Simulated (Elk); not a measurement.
Band table of LiCrS$_{2}$

```
Li Cr S
1.0
     3.45600    0.00000    0.00000
    -1.72800    2.99298    0.00000
     0.00000    0.00000    6.02000
Li Cr S
1 1 2
Direct
  0.00000 0.00000 0.50000
  0.00000 0.00000 0.00000
  0.33333 0.66667 0.22470
  0.66667 0.33333 0.77530
```

Atom numbers follow the list: Li1, Cr2, S3, S4.

The geometry is COD entry 4344371, unchecked; take it as a test cell.

Runs of this kind can end on a higher state of the open shell or of the magnetic order, so this needn't be the ground state of the method.

Theory: DFT, PBE, all-electron APW+lo, Dirac cores, scalar-relativistic bands with second-variational spin-orbit coupling in Elk 11.2.3 with local patches.

Numerical set-up: a Γ-centred 10×10×5 k mesh, Fermi–Dirac smearing of 0.0272 eV, R·Kmax = 8 on the mean sphere radius, lmax = 10, spin-polarised from start moments Cr2 up, magnetisation along z, ending with a spin moment of 3.00 μB in the cell; Elk's stock basis has no local orbital for empty d or f shells, so empty levels can lie too high; no run of a second program bears this one out, and levels, gaps and moments can depend on Elk's basis and start; second-variational spin–orbit splittings of p shells run somewhat low.

Path points, in fractions of the reciprocal vectors: Γ (0.000, 0.000, 0.000), M (0.500, 0.000, 0.000), K (0.333, 0.333, 0.000), A (0.000, 0.000, 0.500), L (0.500, 0.000, 0.500), H (0.333, 0.333, 0.500). Levels in eV from the valence-band top; bands 11 to 50, counted from the lowest band of the run. The gap is 0.64 eV, indirect from the line H (0.333, 0.333, 0.5)–A (0, 0, 0.5) to L (0.5, 0, 0.5).

```
# k(1/Å) point b11 b12 b13 b14 b15 b16 b17 b18 b19 b20 b21 b22 b23 b24 b25 b26 b27 b28 b29 b30 b31 b32 b33 b34 b35 b36 b37 b38 b39 b40 b41 b42 b43 b44 b45 b46 b47 b48 b49 b50
0.000 Γ -14.00 -13.93 -12.51 -12.50 -5.80 -5.45 -3.37 -3.36 -2.62 -2.58 -1.33 -1.32 -1.04 -0.95 -0.93 -0.45 -0.44 -0.38 -0.37 1.39 1.40 1.60 2.22 2.24 3.32 3.32 5.10 5.28 5.40 5.60 8.18 8.20 8.39 8.41 9.18 9.84 11.14 11.27 11.29 11.29
0.262 - -13.83 -13.76 -12.44 -12.43 -5.61 -5.27 -3.72 -3.30 -3.09 -2.59 -2.01 -1.64 -1.46 -1.20 -0.84 -0.80 -0.77 -0.44 -0.28 1.38 1.67 1.77 1.83 2.14 2.85 3.18 5.72 6.02 6.10 6.42 7.99 8.40 8.86 9.04 9.20 9.36 9.64 9.80 9.98 10.07
0.525 - -13.37 -13.31 -12.27 -12.26 -5.08 -4.76 -4.36 -3.93 -3.51 -3.18 -3.12 -2.57 -2.07 -1.59 -1.47 -1.22 -1.10 -0.40 -0.35 1.16 1.60 2.11 2.19 2.22 2.87 3.14 5.69 6.09 6.69 7.14 7.60 7.89 7.96 8.48 8.54 8.83 9.30 9.65 10.59 10.77
0.787 - -12.76 -12.73 -12.14 -12.13 -5.28 -4.91 -4.46 -4.24 -4.19 -3.90 -3.16 -2.57 -2.55 -2.22 -2.14 -1.95 -1.28 -0.61 -0.42 0.97 1.89 2.20 2.31 2.53 3.20 3.37 5.21 5.60 5.69 6.11 7.14 7.60 7.85 7.87 7.94 8.01 9.84 10.33 10.84 11.20
1.050 M -12.35 -12.35 -12.21 -12.19 -5.77 -5.39 -4.59 -4.46 -3.50 -3.38 -3.30 -3.20 -2.86 -2.54 -2.20 -2.13 -1.32 -0.74 -0.50 0.91 1.91 2.24 2.34 2.56 3.29 3.48 5.07 5.31 5.40 6.07 7.19 7.27 7.50 7.53 7.57 7.88 9.88 10.21 11.18 11.62
1.252 - -12.31 -12.31 -12.17 -12.16 -5.65 -5.28 -4.56 -4.40 -3.52 -3.51 -3.30 -3.11 -2.91 -2.84 -2.66 -2.61 -1.04 -0.69 -0.44 1.27 1.73 1.79 2.24 2.53 3.10 3.16 5.66 5.95 6.21 6.22 6.92 7.33 7.65 7.71 7.74 8.29 10.04 10.40 10.85 11.26
1.454 - -12.22 -12.22 -12.11 -12.10 -5.32 -4.96 -4.54 -4.26 -4.05 -3.68 -3.55 -3.27 -3.24 -3.16 -2.95 -2.82 -1.00 -0.53 -0.31 1.15 1.47 1.74 2.15 2.46 2.76 2.82 5.61 6.17 7.47 7.50 7.70 7.77 8.00 8.12 8.50 9.08 9.99 10.09 10.32 10.49
1.656 K -12.12 -12.12 -12.12 -12.12 -4.98 -4.64 -4.59 -4.57 -4.23 -4.21 -3.36 -3.32 -3.31 -3.23 -2.99 -2.99 -1.05 -0.36 -0.32 1.13 1.13 1.87 2.34 2.39 2.58 2.60 5.48 6.08 7.92 7.93 8.11 8.12 9.02 9.06 9.10 9.11 9.55 9.56 9.69 10.18
1.959 - -12.49 -12.48 -12.07 -12.07 -4.95 -4.67 -4.60 -4.35 -3.91 -3.83 -3.63 -3.47 -3.31 -2.93 -2.61 -2.27 -0.96 -0.64 -0.16 0.98 1.71 1.80 2.13 2.32 2.71 3.13 5.85 6.36 7.08 7.29 7.54 7.84 8.14 8.38 8.93 9.35 9.40 9.54 9.76 9.93
2.262 - -13.18 -13.14 -12.21 -12.21 -4.86 -4.55 -4.43 -4.02 -3.82 -3.45 -3.26 -2.79 -2.69 -2.11 -1.62 -1.31 -1.21 -0.44 -0.10 1.33 1.50 1.96 2.01 2.47 2.50 3.21 6.72 7.07 7.11 7.18 7.36 7.69 7.91 8.13 8.18 8.33 8.63 8.87 10.28 10.55
2.565 - -13.78 -13.71 -12.42 -12.41 -5.55 -5.21 -3.80 -3.29 -3.21 -2.60 -2.15 -1.83 -1.66 -1.19 -1.02 -0.81 -0.77 -0.43 -0.26 1.51 1.66 1.70 1.96 1.99 2.85 3.05 5.97 6.26 6.28 6.56 7.88 8.34 8.97 9.18 9.18 9.22 9.55 9.58 9.64 9.91
2.868 Γ -14.00 -13.93 -12.51 -12.50 -5.80 -5.45 -3.37 -3.36 -2.62 -2.58 -1.33 -1.32 -1.04 -0.95 -0.93 -0.45 -0.44 -0.38 -0.37 1.39 1.40 1.60 2.22 2.24 3.32 3.32 5.10 5.28 5.40 5.60 8.18 8.20 8.39 8.41 9.18 9.84 11.14 11.27 11.29 11.29
3.042 - -13.97 -13.89 -12.58 -12.57 -5.61 -5.25 -3.37 -3.36 -2.61 -2.58 -1.60 -1.38 -1.33 -1.33 -0.67 -0.46 -0.46 -0.40 -0.39 1.39 1.39 1.76 2.25 2.27 3.34 3.35 5.09 5.38 5.72 6.03 8.21 8.24 8.47 8.49 8.67 9.18 10.21 10.23 10.66 10.68
3.216 - -13.88 -13.80 -12.73 -12.72 -5.14 -4.72 -3.36 -3.35 -2.60 -2.57 -2.37 -2.24 -1.34 -1.33 -0.57 -0.50 -0.49 -0.43 -0.41 1.38 1.39 1.94 2.32 2.34 3.40 3.40 5.37 5.69 6.29 6.65 8.07 8.33 8.34 8.37 8.69 8.71 9.37 9.38 9.77 9.79
3.390 A -13.83 -13.75 -12.81 -12.80 -4.82 -4.31 -3.36 -3.35 -2.80 -2.79 -2.60 -2.57 -1.34 -1.34 -0.54 -0.51 -0.50 -0.44 -0.43 1.38 1.38 2.00 2.35 2.37 3.43 3.44 5.67 6.02 6.30 6.79 8.03 8.06 8.50 8.55 8.94 8.96 8.96 8.98 9.29 9.30
3.652 - -13.66 -13.59 -12.72 -12.72 -4.65 -4.15 -3.96 -3.51 -3.29 -2.57 -2.26 -2.09 -2.04 -1.67 -1.53 -1.05 -0.86 -0.27 -0.03 1.41 1.69 1.77 2.16 2.29 2.87 3.23 6.45 6.80 7.01 7.46 7.59 7.82 8.26 8.60 8.64 8.90 9.06 9.21 9.33 9.65
3.914 - -13.20 -13.14 -12.51 -12.51 -4.68 -4.31 -4.30 -3.93 -3.52 -3.20 -3.03 -2.59 -2.06 -1.99 -1.89 -1.43 -1.26 -0.25 -0.10 1.17 1.25 1.89 2.25 2.34 2.74 2.96 6.04 6.44 6.74 7.02 7.09 7.61 8.28 8.70 9.40 9.51 9.84 10.16 10.31 10.33
4.177 - -12.63 -12.60 -12.29 -12.29 -5.50 -5.14 -4.78 -4.58 -3.58 -3.26 -3.06 -2.67 -2.21 -2.08 -2.03 -1.76 -1.46 -0.54 -0.37 0.82 1.77 1.80 2.31 2.46 3.02 3.22 4.89 5.31 5.78 6.03 6.60 6.98 7.41 8.23 9.60 9.69 10.29 10.51 10.80 10.87
4.439 L -12.32 -12.30 -12.22 -12.22 -6.00 -5.64 -4.93 -4.81 -3.59 -3.33 -3.04 -2.73 -2.08 -2.01 -1.92 -1.85 -1.62 -0.74 -0.53 0.64 1.78 2.20 2.28 2.55 3.09 3.64 4.42 4.89 5.31 5.49 6.20 6.43 7.07 8.05 9.65 9.76 10.06 10.40 10.53 10.81
4.641 - -12.27 -12.26 -12.20 -12.20 -5.87 -5.51 -4.91 -4.76 -3.65 -3.38 -3.16 -2.87 -2.55 -2.26 -2.22 -2.09 -1.29 -0.68 -0.54 0.95 1.60 2.25 2.30 2.49 2.89 3.67 4.69 5.14 5.44 5.67 6.92 7.15 7.42 8.25 8.57 9.12 9.20 9.32 11.93 12.34
4.843 - -12.17 -12.16 -12.15 -12.15 -5.49 -5.15 -4.87 -4.65 -4.18 -3.83 -3.47 -3.20 -2.91 -2.62 -2.45 -2.29 -1.09 -0.61 -0.57 1.48 1.57 2.18 2.30 2.38 2.72 3.49 5.16 5.55 5.65 5.92 7.36 7.99 8.21 8.27 8.49 8.94 9.11 9.22 11.29 11.58
5.045 H -12.12 -12.12 -12.11 -12.11 -4.91 -4.91 -4.90 -4.62 -4.61 -4.55 -3.52 -3.40 -2.86 -2.85 -2.41 -2.40 -1.06 -0.61 -0.57 1.84 1.88 1.90 2.18 2.21 3.08 3.09 5.43 5.45 5.91 5.92 6.93 7.67 8.05 8.09 9.45 9.94 10.50 10.53 10.59 10.69
5.348 - -12.38 -12.36 -12.19 -12.18 -5.14 -5.02 -4.82 -4.72 -3.92 -3.59 -3.33 -3.05 -2.98 -2.57 -2.54 -2.24 -0.92 -0.64 -0.56 1.40 1.69 1.92 2.09 2.34 2.80 3.39 5.51 5.88 5.96 6.31 7.56 8.07 8.14 8.15 8.58 9.04 9.63 10.06 10.28 10.44
5.651 - -13.02 -12.97 -12.43 -12.43 -4.77 -4.41 -4.34 -4.02 -3.66 -3.18 -3.12 -2.71 -2.69 -2.11 -1.99 -1.88 -1.05 -0.42 -0.18 1.44 1.55 1.69 1.82 2.39 2.80 2.81 6.61 6.82 7.00 7.26 7.78 7.98 8.06 8.43 8.46 8.53 8.91 8.97 10.15 10.51
5.954 - -13.61 -13.53 -12.70 -12.69 -4.60 -4.11 -4.07 -3.63 -3.29 -2.60 -2.23 -2.18 -1.98 -1.86 -1.73 -1.05 -1.04 -0.24 0.00 1.60 1.61 1.66 2.04 2.37 2.79 3.11 6.70 7.04 7.21 7.66 7.71 7.87 7.94 8.27 8.37 8.65 8.98 9.22 9.62 10.04
6.257 A -13.83 -13.75 -12.81 -12.80 -4.82 -4.31 -3.36 -3.35 -2.80 -2.79 -2.60 -2.57 -1.34 -1.34 -0.54 -0.51 -0.50 -0.44 -0.43 1.38 1.38 2.00 2.35 2.37 3.43 3.44 5.67 6.02 6.30 6.79 8.03 8.06 8.50 8.55 8.94 8.96 8.96 8.98 9.29 9.30
```

The Elk run behind this (4 atoms in its input) took 23 min of wall time on one thread (processor not recorded).
